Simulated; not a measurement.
**HfTc: strain and displacement**

```
Hf Tc
1.0
     3.27000    0.00000    0.00000
     0.00000    3.27000    0.00000
     0.00000    0.00000    3.27000
Hf Tc
1 1
Direct
  0.00000 0.00000 0.00000
  0.50000 0.50000 0.50000
```

Atoms are numbered in the order listed.

Conventional cell: a = 3.270 Å, b = 3.270 Å, c = 3.270 Å, α = 90.00°, β = 90.00°, γ = 90.00°. Around Hf (atom 1) lie 8 Tc at 2.83 Å. Tc (atom 2) has 8 Hf at 2.83 Å as nearest neighbours.

The geometry is COD entry 1523439, unchecked; take it as a test cell.

Spin polarisation is left out, and whether a magnetic state lies lower isn't shown here.

Spin–orbit coupling is left out, though it moves levels of the heavy atoms by tenths of an eV or more.

Level of theory: DFT, PBEsol, all-electron LAPW, scalar-relativistic.

The runs use a Γ-centred 13×13×13 k mesh, Fermi–Dirac smearing of 0.05 eV, basis error target 0.5 meV/atom, no spin polarisation.

The unchanged cell is at -7.38 GPa.

In a metal, stresses and small energies carry noise from the k mesh.

x, y and z are the Cartesian axes of the cell as listed; fractional coordinates follow a strain, and an engineering shear is twice the off-diagonal strain component.

Q: With this change (equal xy, yz and zx engineering shear strains of -2 %), what becomes of the energy and stress?

A: Energy change +4 meV/atom; stress change (xx, yy, zz, yz, xz, xy) 0.15, 0.15, 0.15, 1.29, 1.29, 1.29 GPa, compression positive.

Q: With this change (equal xy, yz and zx engineering shear strains of -1 %), what becomes of the energy and stress?

A: Energy change under 1 meV/atom; stress change (xx, yy, zz, yz, xz, xy) 0.04, 0.04, 0.04, 0.59, 0.59, 0.59 GPa, compression positive.

With equal xy, yz and zx engineering shear strains of +1 %: energy change under 1 meV/atom; stress change (xx, yy, zz, yz, xz, xy) 0.04, 0.04, 0.04, -0.52, -0.52, -0.52 GPa, compression positive.

Q: With this change (equal xy, yz and zx engineering shear strains of +2 %), what becomes of the energy and stress?

A: Energy change +3 meV/atom; stress change (xx, yy, zz, yz, xz, xy) 0.14, 0.14, 0.14, -1.00, -1.00, -1.00 GPa, compression positive.

Cost: 5 timed runs behind this (inputs of 2 atoms) took 68 s to 1.7 min of wall time each (median 86 s), on one thread of Arm Neoverse V2 or Intel Xeon Platinum 8488C (Sapphire Rapids). Launch command: `dft run input.yaml --threads 1 --pin off --max-ram 3072MiB --backend cpu --events-out ev --progress --plain --runs-dir out`. The hosts were shared, and the program was a development build.
